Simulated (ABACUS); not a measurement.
# InP (F-43m) in ABACUS: a series of runs

The runs below take InP through single point, with MS2, SOGGA.

Everything below comes from runs of ABACUS 3.10.1. Logs are shortened: lines on timing, memory, paths and dates and some standing lists are left out, and cuts for length are marked.

**Experimental background.**

From a printed reference work, data compilation, for a bulk crystal of InP at 1.6 K: band gap 1.4236 eV (direct).

The runs below are set against these values where they give the same quantity.

## 1. The crystal as given

The structure is cubic, space group F-43m (No. 216). Conventional cell: a = 5.861 Å, b = 5.861 Å, c = 5.861 Å, α = 90.00°, β = 90.00°, γ = 90.00°. Around In (site symmetry -43m) lie 4 P at 2.54 Å. P (site symmetry -43m) has 4 In at 2.54 Å as nearest neighbours.

## 2. Single point, MS2

File run_abacus.py:

```python
"""ABACUS run from a structure file: ASE reads it, the script writes STRU, KPT and INPUT."""
import re
import subprocess
from ase.io import read
from ase.units import Bohr

atoms = read("InP.cif")
atoms = atoms[(-atoms.numbers).argsort(kind="stable")]  # ABACUS lists atoms element by element
pseudo = {'In': 'In_ONCV_PBE-1.2.upf', 'P': 'P_ONCV_PBE-1.2.upf'}
orbital = {}
magmoms = None
kmesh = [5, 5, 5]
params = {
    'suffix': 'InP',
    'calculation': 'scf',
    'basis_type': 'pw',
    'pseudo_dir': './',
    'symmetry': 1,
    'dft_functional': 'MGGA_X_MS2+GGA_C_REGTPSS',
    'ecutwfc': 82,
    'pseudo_rcut': 7,
    'nspin': 1,
    'nbands': 19,
    'ks_solver': 'dav',
    'smearing_method': 'fd',
    'smearing_sigma': 0.00367493,
    'scf_thr': 1e-08,
    'scf_nmax': 100,
    'mixing_type': 'broyden',
    'mixing_beta': 0.7,
    'cal_force': 1,
    'cal_stress': 1,
    'mixing_tau': 1,
    'out_chg': 1,
    'kpar': 4,
}

symbols = atoms.get_chemical_symbols()
elements = list(dict.fromkeys(symbols))
lines = ["ATOMIC_SPECIES"] + [f"{e} {atoms.get_masses()[symbols.index(e)]:.4f} {pseudo[e]}" for e in elements]
if orbital:
    lines += ["", "NUMERICAL_ORBITAL"] + [orbital[e] for e in elements]
lines += ["", "LATTICE_CONSTANT", f"{1 / Bohr:.10f}", "", "LATTICE_VECTORS"]
lines += [" ".join(f"{x:.10f}" for x in v) for v in atoms.cell]
lines += ["", "ATOMIC_POSITIONS", "Direct"]
for e in elements:
    lines += ["", e, "0.0", str(symbols.count(e))]
    for i, p in enumerate(atoms.get_scaled_positions(wrap=False)):
        if symbols[i] == e:
            mag = "" if magmoms is None else " mag " + " ".join(str(x) for x in (magmoms[i] if isinstance(magmoms[i], list) else [magmoms[i]]))
            lines.append(" ".join(f"{x:.10f}" for x in p) + " 1 1 1" + mag)
open("STRU", "w").write("\n".join(lines) + "\n")
open("KPT", "w").write("K_POINTS\n0\nGamma\n%d %d %d 0 0 0\n" % tuple(kmesh))
open("INPUT", "w").write("INPUT_PARAMETERS\n" + "".join(f"{k:<20s}{v}\n" for k, v in params.items()))

done = subprocess.run(['mpirun', '-np', '4', 'abacus'])
if done.returncode:
    raise SystemExit(done.returncode)
log = open("OUT.InP/running_scf.log").read()
print("final energy (eV):", re.findall(r"FINAL_ETOT_IS (\S+)", log))
```

File InP.cif:

```cif
data_InP
_cell_length_a 4.14435284
_cell_length_b 4.14435284
_cell_length_c 4.14435284
_cell_angle_alpha 60.00000000
_cell_angle_beta 60.00000000
_cell_angle_gamma 60.00000000
_space_group_name_H-M_alt 'P1'
_space_group_name_Hall 'P 1'
_space_group_IT_number 1
loop_
_space_group_symop_operation_xyz
'x,y,z'
loop_
_atom_site_label
_atom_site_type_symbol
_atom_site_symmetry_multiplicity
_atom_site_Wyckoff_symbol
_atom_site_fract_x
_atom_site_fract_y
_atom_site_fract_z
_atom_site_occupancy
In1 In 1 a 0.0000000000 0.0000000000 0.0000000000 1
P1 P 1 a 0.7500000000 0.7500000000 0.7500000000 1
```

Potentials or basis: SG15 ONCV 1.2 PBE, plane waves.

Launch:

```console
$ OMP_NUM_THREADS=1 python run_abacus.py > log
```

running log:

```text
ABACUS v3.10.1

               Atomic-orbital Based Ab-initio Computation at UStc

 ------------------------------------------------------------------------------------

 READING GENERAL INFORMATION
                           global_out_dir = OUT.InP/
                           global_in_card = INPUT
                               pseudo_dir = ./
                              orbital_dir =
                                    DSIZE = 4
                                    GSIZE = 1
[... 5 lines left out ...]

 READING ATOM TYPE 1
                               atom label = In
                      L=0, number of zeta = 1
                      L=1, number of zeta = 1
                      L=2, number of zeta = 1
             number of atom for this type = 1

 READING ATOM TYPE 2
                               atom label = P
                      L=0, number of zeta = 1
                      L=1, number of zeta = 1
                      L=2, number of zeta = 1
             number of atom for this type = 1

                        TOTAL ATOM NUMBER = 2
DIRECT COORDINATES
    atom                   x                   y                   z     mag                  vx                  vy                  vz
taud_In1            0.0000000000        0.0000000000        0.0000000000  0.0000        0.0000000000        0.0000000000        0.0000000000
taud_P1            0.7500000000        0.7500000000        0.7500000000  0.0000        0.0000000000        0.0000000000        0.0000000000

                          Volume (Bohr^3) = 339.666
                             Volume (A^3) = 50.3332

 Lattice vectors: (Cartesian coordinate: in unit of a_0)
             +4.14435                  +0                  +0
             +2.07218            +3.58911                  +0
             +2.07218            +1.19637            +3.38385
 Reciprocal vectors: (Cartesian coordinate: in unit of 2 pi/a_0)
            +0.241292            -0.13931          -0.0985071
                   -0            +0.27862          -0.0985071
                   +0                  -0           +0.295521
 The esolver type has been set to : ksdft_pw

                PAO radial cut off (Bohr) = 7

 Read in pseudopotential file is In_ONCV_PBE-1.2.upf
                     pseudopotential type = NC
          exchange-correlation functional = PBE
                 nonlocal core correction = 0
                        valence electrons = 13
                                     lmax = 2
                           number of zeta = 0
                     number of projectors = 6
                           L of projector = 0
                           L of projector = 0
                           L of projector = 1
                           L of projector = 1
                           L of projector = 2
                           L of projector = 2
 XC functional updated to : MGGA_X_MS2+GGA_C_REGTPSS
          exchange-correlation functional = MGGA_X_MS2+GGA_C_REGTPSS
                PAO radial cut off (Bohr) = 7

 Read in pseudopotential file is P_ONCV_PBE-1.2.upf
                     pseudopotential type = NC
          exchange-correlation functional = PBE
                 nonlocal core correction = 0
                        valence electrons = 5
                                     lmax = 1
                           number of zeta = 0
                     number of projectors = 4
                           L of projector = 0
                           L of projector = 0
                           L of projector = 1
                           L of projector = 1
 XC functional updated to : MGGA_X_MS2+GGA_C_REGTPSS
          exchange-correlation functional = MGGA_X_MS2+GGA_C_REGTPSS
     initial pseudo atomic orbital number = 0

 SETUP THE ELECTRONS NUMBER
            electron number of element In = 13
      total electron number of element In = 13
             electron number of element P = 5
       total electron number of element P = 5
            AUTOSET number of electrons:  = 18
                           occupied bands = 9
                                   NBANDS = 19
                                   NLOCAL = 18

%%%%%%%%%%%%%%%%%%%%%%%%%%%%%%%%%%%%%%%%%%%%%%%%%%%%%%%%%%%%%%%%%%%%%%%%%%%%%%%%%%%%%%%%%%%%%%%%%%%%%%%%%%
 Warning: the number of valence electrons in pseudopotential > 3 for In: [Kr] 4d10 5s2 5p1
 Pseudopotentials with additional electrons can yield (more) accurate outcomes, but may be less efficient.
 If you're confident that your chosen pseudopotential is appropriate, you can safely ignore this warning.
%%%%%%%%%%%%%%%%%%%%%%%%%%%%%%%%%%%%%%%%%%%%%%%%%%%%%%%%%%%%%%%%%%%%%%%%%%%%%%%%%%%%%%%%%%%%%%%%%%%%%%%%%%

 SETUP THE PLANE WAVE BASIS
 energy cutoff for charge/potential (unit:Ry) = 328
            fft grid for charge/potential = [ 45, 45, 45 ]
                        fft grid division = [ 1, 1, 1 ]
        big fft grid for charge/potential = [ 45, 45, 45 ]
                                     nbxx = 91125
                                     nrxx = 91125

[... 30 lines left out ...]
                           BETA  (DEGREE) = 60
[... 8 lines left out ...]
                                    IBRAV = 3
                                  BRAVAIS = FACE CENTERED CUBIC
                       LATTICE CONSTANT A = 5.861
Original cell was already a primitive cell.
                        ROTATION MATRICES = 48
              PURE POINT GROUP OPERATIONS = 24
                   SPACE GROUP OPERATIONS = 24
                                       C2 = 3
                                       C3 = 8
                                       C4 = 0
                                       C6 = 0
                                       S1 = 6
                                       S3 = 0
                                       S4 = 6
                                       S6 = 0
                              POINT GROUP = T_d
                                       C2 = 3
                                       C3 = 8
                                       C4 = 0
                                       C6 = 0
                                       S1 = 6
                                       S3 = 0
                                       S4 = 6
                                       S6 = 0
               POINT GROUP IN SPACE GROUP = T_d

 SETUP K-POINTS
                                    nspin = 1
                   Input type of k points = Monkhorst-Pack(Gamma)
                                   nkstot = 125
                       right hand lattice = 1
(for reciprocal lattice: )
[... 8 lines left out ...]
                       right hand lattice = 1
                        ROTATION MATRICES = 48
                               nkstot_ibz = 10
K-POINTS REDUCTION ACCORDING TO SYMMETRY
     IBZ    DIRECT_X    DIRECT_Y    DIRECT_Z  WEIGHT  ibz2bz
       1  0.00000000  0.00000000  0.00000000  0.0080       0
       2  0.20000000  0.20000000  0.20000000  0.0640       1
       3  0.40000000  0.40000000  0.40000000  0.0640       2
       4  0.20000000  0.20000000  0.00000000  0.0480       6
       5  0.40000000  0.40000000  0.20000000  0.1920       7
       6 -0.40000000  0.40000000  0.40000000  0.1920       8
       7  0.40000000  0.20000000  0.20000000  0.0960       9
       8  0.40000000  0.40000000  0.00000000  0.0480      12
       9 -0.20000000  0.40000000  0.40000000  0.0960      13
      10 -0.40000000  0.40000000  0.20000000  0.1920      38

                               nkstot now = 10
[... K-POINTS DIRECT COORDINATES: 10 rows ...]

           k-point number in this process = 3
       minimum distributed K point number = 2
[... stars of the k points ...]

[... K-POINTS CARTESIAN COORDINATES: 3 rows ...]

[... K-POINTS DIRECT COORDINATES: 3 rows ...]

 SETUP PLANE WAVES FOR WAVE FUNCTIONS
     energy cutoff for wavefunc (unit:Ry) = 82
              fft grid for wave functions = [ 45, 45, 45 ]
                    number of plane waves = 4909
                         number of sticks = 379

 PARALLEL PW FOR WAVE FUNCTIONS
     PROC   COLUMNS(POT)             PW
        1            379           4909
 --------------- sum -------------------
        1            379           4909

 SETUP NONLOCAL PSEUDOPOTENTIALS IN PLANE WAVE BASIS
 In non-local projectors:
 projector 1 L=0
 projector 2 L=0
 projector 3 L=1
 projector 4 L=1
 projector 5 L=2
 projector 6 L=2
 P non-local projectors:
 projector 1 L=0
 projector 2 L=0
 projector 3 L=1
 projector 4 L=1
      TOTAL NUMBER OF NONLOCAL PROJECTORS = 26

 Init Non-Local PseudoPotential table :
 Init Non-Local-Pseudopotential done.

                                     npwx = 4285

 -------------------------------------------
 SELF-CONSISTENT
 -------------------------------------------
                                 init_chg = atomic

 PW ALGORITHM --------------- ION=   1  ELEC=   1--------------------------------
 Notice: Threshold on eigenvalues was too large.
 hsover_error=0.18 > DRHO=0.120566
 Origin diag ethr = 0.01
 New diag ethr = 0.000669812

 Density error is 0.116606392093
                          Error Threshold = 0.000669811680625
----------------------------------------------------------
     Energy           Rydberg                 eV
----------------------------------------------------------
 E_KohnSham     -115.8688628931      -1576.4767561272
 E_Harris       -116.9215828515      -1590.7997459600
 E_Fermi        0.7272797685         9.8951488921
----------------------------------------------------------
[... 99 lines left out ...]
 Density error is 4.9828514477e-10
                          Error Threshold = 2.76566802528e-10
----------------------------------------------------------
     Energy           Rydberg                 eV
----------------------------------------------------------
 E_KohnSham     -116.0314941920      -1578.6894684657
 E_KS(sigma->0) -116.0314941847      -1578.6894683663
 E_Harris       -116.0313753405      -1578.6878514080
 E_band         -0.8725508159        -11.8716628904
 E_one_elec     -40.8460990023       -555.7396875034
 E_Hartree      30.1187094395        409.7860647840
 E_xc           -15.5837003759       -212.0271210363
 E_Ewald        -89.7204042388       -1220.7087245111
 E_entropy(-TS) -0.0000000146        -0.0000001989
 E_descf        0.0000000000         0.0000000000
 E_exx          0.0000000000         0.0000000000
 E_Fermi        0.7271479666         9.8933556353
----------------------------------------------------------

 charge density convergence is achieved
 final etot is -1578.6894685 eV
 EFERMI = 9.8933556353 eV

 STATE ENERGY(eV) AND OCCUPATIONS    NSPIN == 1
 1/3 kpoint (Cartesian) = 0.0000 0.0000 0.0000 (4279 pws)
       1       -4.69944      0.0160000
       2       -4.69944      0.0160000
       3       -4.69944      0.0160000
       4       -4.52484      0.0160000
       5       -4.52484      0.0160000
       6       -3.30555      0.0160000
[... 53 lines left out ...]
      18        24.1813        0.00000
      19        24.1813        0.00000

------------------------------------------------------------------------------------------
 TOTAL-FORCE (eV/Angstrom)
------------------------------------------------------------------------------------------
                       In1         0.0000000000         0.0000000000         0.0000000000
                        P1         0.0000000000         0.0000000000         0.0000000000
------------------------------------------------------------------------------------------

----------------------------------------------------------------
 TOTAL-STRESS (KBAR)
----------------------------------------------------------------
       332.4268721256         0.0000000000        -0.0000000000
         0.0000000000       332.4268721231        -0.0000000000
        -0.0000000000        -0.0000000000       332.4268721292
----------------------------------------------------------------
 TOTAL-PRESSURE: 332.426872 KBAR

 --------------------------------------------
 !FINAL_ETOT_IS -1578.6894684657136168 eV
 --------------------------------------------
```

Run time: 24 s. Hardware: 4 MPI ranks of Intel Xeon 6975P-C (Granite Rapids), shared host; peak memory 0.44 GiB.

What came out:

| Quantity | Value |
| --- | --- |
| Free energy | -1578.6895 eV |
| Pressure | 33.2 GPa |
| Band gap on the k mesh | 1.21 eV, direct |

Caveat: the pressure on the cell as given is tens of GPa; the potentials were made for another functional, which shifts forces and pressure; spin-orbit coupling is left out, which moves the levels of the heavy elements.

(Part 1 of 2 ends here.)
